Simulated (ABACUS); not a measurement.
# GaSb (F-43m) in ABACUS: notebook, part 2 of 2

ABACUS 3.10.1. The steps go on from the part before.

## 3. Equation of state, rPW86PBE, 26.91 Å³/atom (volume scaled by 0.94)

Contents of run_abacus.py:

```python
"""ABACUS run from a structure file: ASE reads it, the script writes STRU, KPT and INPUT."""
import re
import subprocess
from ase.io import read
from ase.units import Bohr

atoms = read("POSCAR")
atoms = atoms[(-atoms.numbers).argsort(kind="stable")]  # ABACUS lists atoms element by element
pseudo = {'Sb': 'sb_pbe_v1.4.uspp.F.UPF', 'Ga': 'ga_pbe_v1.4.uspp.F.UPF'}
orbital = {}
magmoms = None
kmesh = [6, 6, 6]
params = {
    'suffix': 'GaSb',
    'calculation': 'scf',
    'basis_type': 'pw',
    'pseudo_dir': './',
    'symmetry': 1,
    'dft_functional': 'GGA_X_RPW86+GGA_C_PBE',
    'ecutwfc': 40,
    'pseudo_rcut': 10,
    'nspin': 1,
    'nbands': 21,
    'ks_solver': 'dav',
    'smearing_method': 'fd',
    'smearing_sigma': 0.00367493,
    'scf_thr': 1e-08,
    'scf_nmax': 100,
    'mixing_type': 'broyden',
    'mixing_beta': 0.7,
    'cal_force': 1,
    'cal_stress': 1,
    'ecutrho': 320,
    'kpar': 4,
}

symbols = atoms.get_chemical_symbols()
elements = list(dict.fromkeys(symbols))
lines = ["ATOMIC_SPECIES"] + [f"{e} {atoms.get_masses()[symbols.index(e)]:.4f} {pseudo[e]}" for e in elements]
if orbital:
    lines += ["", "NUMERICAL_ORBITAL"] + [orbital[e] for e in elements]
lines += ["", "LATTICE_CONSTANT", f"{1 / Bohr:.10f}", "", "LATTICE_VECTORS"]
lines += [" ".join(f"{x:.10f}" for x in v) for v in atoms.cell]
lines += ["", "ATOMIC_POSITIONS", "Direct"]
for e in elements:
    lines += ["", e, "0.0", str(symbols.count(e))]
    for i, p in enumerate(atoms.get_scaled_positions(wrap=False)):
        if symbols[i] == e:
            mag = "" if magmoms is None else " mag " + " ".join(str(x) for x in (magmoms[i] if isinstance(magmoms[i], list) else [magmoms[i]]))
            lines.append(" ".join(f"{x:.10f}" for x in p) + " 1 1 1" + mag)
open("STRU", "w").write("\n".join(lines) + "\n")
open("KPT", "w").write("K_POINTS\n0\nGamma\n%d %d %d 0 0 0\n" % tuple(kmesh))
open("INPUT", "w").write("INPUT_PARAMETERS\n" + "".join(f"{k:<20s}{v}\n" for k, v in params.items()))

done = subprocess.run(['mpirun', '-np', '4', 'abacus'])
if done.returncode:
    raise SystemExit(done.returncode)
log = open("OUT.GaSb/running_scf.log").read()
print("final energy (eV):", re.findall(r"FINAL_ETOT_IS (\S+)", log))
```

Contents of POSCAR:

```
GaSb
1.0
    0.0000000000      2.9965539066      2.9965539066
    2.9965539066      0.0000000000      2.9965539066
    2.9965539066      2.9965539066      0.0000000000
Sb Ga
1 1
Direct
    0.7500000000      0.7500000000      0.7500000000
    0.0000000000      0.0000000000      0.0000000000
```

Potentials or basis: GBRV ultrasoft 1.5 PBE, plane waves.

Launch:

```
> OMP_NUM_THREADS=1 python run_abacus.py > log
```

running log:

```text
ABACUS v3.10.1

               Atomic-orbital Based Ab-initio Computation at UStc

 ------------------------------------------------------------------------------------

 READING GENERAL INFORMATION
                           global_out_dir = OUT.GaSb/
                           global_in_card = INPUT
                               pseudo_dir = ./
                              orbital_dir =
                                    DSIZE = 4
                                    GSIZE = 1
[... 5 lines left out ...]

 READING ATOM TYPE 1
                               atom label = Sb
                      L=0, number of zeta = 1
                      L=1, number of zeta = 1
                      L=2, number of zeta = 1
             number of atom for this type = 1

 READING ATOM TYPE 2
                               atom label = Ga
                      L=0, number of zeta = 1
                      L=1, number of zeta = 1
                      L=2, number of zeta = 1
             number of atom for this type = 1

                        TOTAL ATOM NUMBER = 2
DIRECT COORDINATES
    atom                   x                   y                   z     mag                  vx                  vy                  vz
taud_Sb1            0.7500000000        0.7500000000        0.7500000000  0.0000        0.0000000000        0.0000000000        0.0000000000
taud_Ga1            0.0000000000        0.0000000000        0.0000000000  0.0000        0.0000000000        0.0000000000        0.0000000000

                          Volume (Bohr^3) = 363.156
                             Volume (A^3) = 53.8141

 Lattice vectors: (Cartesian coordinate: in unit of a_0)
                   +0            +2.99655            +2.99655
             +2.99655                  +0            +2.99655
             +2.99655            +2.99655                  +0
 Reciprocal vectors: (Cartesian coordinate: in unit of 2 pi/a_0)
            -0.166858           +0.166858           +0.166858
            +0.166858           -0.166858           +0.166858
            +0.166858           +0.166858           -0.166858
 The esolver type has been set to : ksdft_pw

                PAO radial cut off (Bohr) = 10

 Read in pseudopotential file is sb_pbe_v1.4.uspp.F.UPF
                     pseudopotential type = US
          exchange-correlation functional = PBE
                 nonlocal core correction = 1
                        valence electrons = 15
                                     lmax = 2
                           number of zeta = 3
[... 5 lines left out ...]
                           L of projector = 2
                           L of projector = 2
 XC functional updated to : GGA_X_RPW86+GGA_C_PBE
          exchange-correlation functional = GGA_X_RPW86+GGA_C_PBE
                PAO radial cut off (Bohr) = 10

 Read in pseudopotential file is ga_pbe_v1.4.uspp.F.UPF
                     pseudopotential type = US
          exchange-correlation functional = PBE
                 nonlocal core correction = 1
                        valence electrons = 19
                                     lmax = 2
                           number of zeta = 4
                     number of projectors = 6
                           L of projector = 0
                           L of projector = 0
                           L of projector = 1
                           L of projector = 1
                           L of projector = 2
                           L of projector = 2
 XC functional updated to : GGA_X_RPW86+GGA_C_PBE
          exchange-correlation functional = GGA_X_RPW86+GGA_C_PBE
     initial pseudo atomic orbital number = 21

 SETUP THE ELECTRONS NUMBER
            electron number of element Sb = 15
      total electron number of element Sb = 15
            electron number of element Ga = 19
      total electron number of element Ga = 19
            AUTOSET number of electrons:  = 34
                           occupied bands = 17
                                   NBANDS = 21
                                   NLOCAL = 18

[... 118 lines left out ...]
       3  0.33333333  0.33333333  0.33333333  0.0370       2
       4  0.50000000  0.50000000  0.50000000  0.0185       3
       5  0.16666667  0.16666667  0.00000000  0.0278       7
       6  0.33333333  0.33333333  0.16666667  0.1111       8
[... 8 lines left out ...]
      15  0.50000000  0.33333333 -0.33333333  0.1111      52
      16  0.50000000  0.33333333 -0.16666667  0.0556      58

                               nkstot now = 16
[... K-POINTS DIRECT COORDINATES: 16 rows ...]

           k-point number in this process = 4
       minimum distributed K point number = 4
[... stars of the k points ...]

[... K-POINTS CARTESIAN COORDINATES: 4 rows ...]

[... K-POINTS DIRECT COORDINATES: 4 rows ...]

 SETUP PLANE WAVES FOR WAVE FUNCTIONS
     energy cutoff for wavefunc (unit:Ry) = 40
              fft grid for wave functions = [ 36, 36, 36 ]
                    number of plane waves = 1917
                         number of sticks = 199

 PARALLEL PW FOR WAVE FUNCTIONS
     PROC   COLUMNS(POT)             PW
        1            199           1917
 --------------- sum -------------------
        1            199           1917

 SETUP NONLOCAL PSEUDOPOTENTIALS IN PLANE WAVE BASIS
 Sb non-local projectors:
 projector 1 L=0
 projector 2 L=0
 projector 3 L=1
 projector 4 L=1
 projector 5 L=2
 projector 6 L=2
 Ga non-local projectors:
 projector 1 L=0
 projector 2 L=0
 projector 3 L=1
 projector 4 L=1
 projector 5 L=2
 projector 6 L=2
      TOTAL NUMBER OF NONLOCAL PROJECTORS = 36

 Init Non-Local PseudoPotential table :
 Init Non-Local-Pseudopotential done.

                                     npwx = 1540

 Make real space PAO into reciprocal space.
       max mesh points in Pseudopotential = 771
     dq(describe PAO in reciprocal space) = 0.01
                                    max q = 763

 number of pseudo atomic orbitals for Sb is 3
WARNING: norm of atomic wavefunction # 3 of atomic type Sb is 0.999997, renormalized

 number of pseudo atomic orbitals for Ga is 4
WARNING: norm of atomic wavefunction # 4 of atomic type Ga is 0.999965, renormalized

 -------------------------------------------
 SELF-CONSISTENT
 -------------------------------------------
                                 init_chg = atomic

 PW ALGORITHM --------------- ION=   1  ELEC=   1--------------------------------

 Density error is 30.818909485
                          Error Threshold = 0.01
----------------------------------------------------------
     Energy           Rydberg                 eV
----------------------------------------------------------
 E_KohnSham     -579.6642660344      -7886.7369450557
 E_Harris       -739.2532763930      -10058.0568241137
 E_Fermi        0.9986256037         13.5869983795
----------------------------------------------------------
[... 111 lines left out ...]
 Density error is 4.48510433221e-09
                          Error Threshold = 5.62950945981e-10
----------------------------------------------------------
     Energy           Rydberg                 eV
----------------------------------------------------------
 E_KohnSham     -601.0611518599      -8177.8565117375
 E_KS(sigma->0) -601.0611433424      -8177.8563958510
 E_Harris       -601.0596361935      -8177.8358900392
 E_band         -54.1737198583       -737.0712719291
 E_one_elec     -488.8624860263      -6651.3153484028
 E_Hartree      258.8503226018       3521.8393165230
 E_xc           -93.4559997579       -1271.5341089943
 E_Ewald        -277.5929716425      -3776.8461390905
 E_entropy(-TS) -0.0000170350        -0.0002317730
 E_descf        0.0000000000         0.0000000000
 E_exx          0.0000000000         0.0000000000
 E_Fermi        0.6934480718         9.4348450430
----------------------------------------------------------

 charge density convergence is achieved
 final etot is -8177.8565117 eV
 EFERMI = 9.434845043 eV

 STATE ENERGY(eV) AND OCCUPATIONS    NSPIN == 1
 1/4 kpoint (Cartesian) = 0.0000 0.0000 0.0000 (1471 pws)
       1       -85.5464     0.00925926
       2       -85.5464     0.00925926
       3       -85.5464     0.00925926
       4       -19.7262     0.00925926
       5       -19.7262     0.00925926
       6       -19.7262     0.00925926
[... 82 lines left out ...]
      20        13.0243    2.46292e-33
      21        15.7336    7.21813e-57

------------------------------------------------------------------------------------------
 TOTAL-FORCE (eV/Angstrom)
------------------------------------------------------------------------------------------
                       Sb1         0.0000000000         0.0000000000         0.0000000000
                       Ga1         0.0000000000         0.0000000000         0.0000000000
------------------------------------------------------------------------------------------

----------------------------------------------------------------
 TOTAL-STRESS (KBAR)
----------------------------------------------------------------
        89.3775708909         0.0000000000        -0.0000000000
        -0.0000000000        89.3775708909         0.0000000000
        -0.0000000000         0.0000000000        89.3775708909
----------------------------------------------------------------
 TOTAL-PRESSURE: 89.377571 KBAR

 --------------------------------------------
 !FINAL_ETOT_IS -8177.8565117374992042 eV
 --------------------------------------------
```

Results:

| Property | Result |
| --- | --- |
| Free energy | -8177.8565 eV |
| Pressure | 8.9 GPa |
| Band gap on the k mesh | 0.36 eV, direct |

Caveat: the potentials were made for another functional, which shifts forces and pressure; spin-orbit coupling is left out, which moves the levels of the heavy elements.

## 4. Equation of state, rPW86PBE, 28.05 Å³/atom (volume scaled by 0.98)

run_abacus.py is that of step 3.

Contents of POSCAR:

```
GaSb
1.0
    0.0000000000      3.0384691801      3.0384691801
    3.0384691801      0.0000000000      3.0384691801
    3.0384691801      3.0384691801      0.0000000000
Sb Ga
1 1
Direct
    0.7500000000      0.7500000000      0.7500000000
    0.0000000000      0.0000000000      0.0000000000
```

Launch:

```
> OMP_NUM_THREADS=1 python run_abacus.py > log
```

It converged, with:

- Free energy: -8177.9652 eV
- Pressure: 5.9 GPa
- Band gap on the k mesh: none (metal or under the smearing width)

Caveat: the potentials were made for another functional, which shifts forces and pressure.

## 5. Equation of state, rPW86PBE, 29.20 Å³/atom (volume scaled by 1.02)

run_abacus.py is that of step 4.

Contents of POSCAR:

```
GaSb
1.0
    0.0000000000      3.0792588685      3.0792588685
    3.0792588685      0.0000000000      3.0792588685
    3.0792588685      3.0792588685      0.0000000000
Sb Ga
1 1
Direct
    0.7500000000      0.7500000000      0.7500000000
    0.0000000000      0.0000000000      0.0000000000
```

Launch:

```
> OMP_NUM_THREADS=1 python run_abacus.py > log
```

The run converged. Its results:

```
Free energy            : -8178.0367 eV
Pressure               : 3.6 GPa
Band gap on the k mesh : none (metal or under the smearing width)
```

Caveat: the potentials were made for another functional, which shifts forces and pressure.

## 6. Equation of state, rPW86PBE, 30.34 Å³/atom (volume scaled by 1.06)

run_abacus.py is that of step 5.

Contents of POSCAR:

```
GaSb
1.0
    0.0000000000      3.1189956238      3.1189956238
    3.1189956238      0.0000000000      3.1189956238
    3.1189956238      3.1189956238      0.0000000000
Sb Ga
1 1
Direct
    0.7500000000      0.7500000000      0.7500000000
    0.0000000000      0.0000000000      0.0000000000
```

Potentials or basis: GBRV ultrasoft 1.5 PBE, plane waves.

Launch:

```
> OMP_NUM_THREADS=1 python run_abacus.py > log
```

The run converged. Its results:

```
Free energy            : -8178.0765 eV
Pressure               : 1.7 GPa
Band gap on the k mesh : none (metal or under the smearing width)
```

Caveat: the potentials were made for another functional, which shifts forces and pressure.

## 7. Equation of state, rPW86PBE

Potentials or basis: GBRV ultrasoft 1.5 PBE, plane waves.

This step only gathers the single runs of the series.

What came out:

```yaml
Equilibrium_volume: "31.49 Å³/atom (rough: see the caveat)"
Bulk_modulus: 45 GPa (rough)
```

Energy against volume, from the lowest point:
```
volume (Å³/atom)  energy (meV/atom)
          26.907             110.00
          28.052              55.67
          29.197              19.88
          30.342               0.00
```

Caveat: the minimum lies near or beyond the end of the volumes run; the potentials were made for another functional, which shifts forces and pressure.
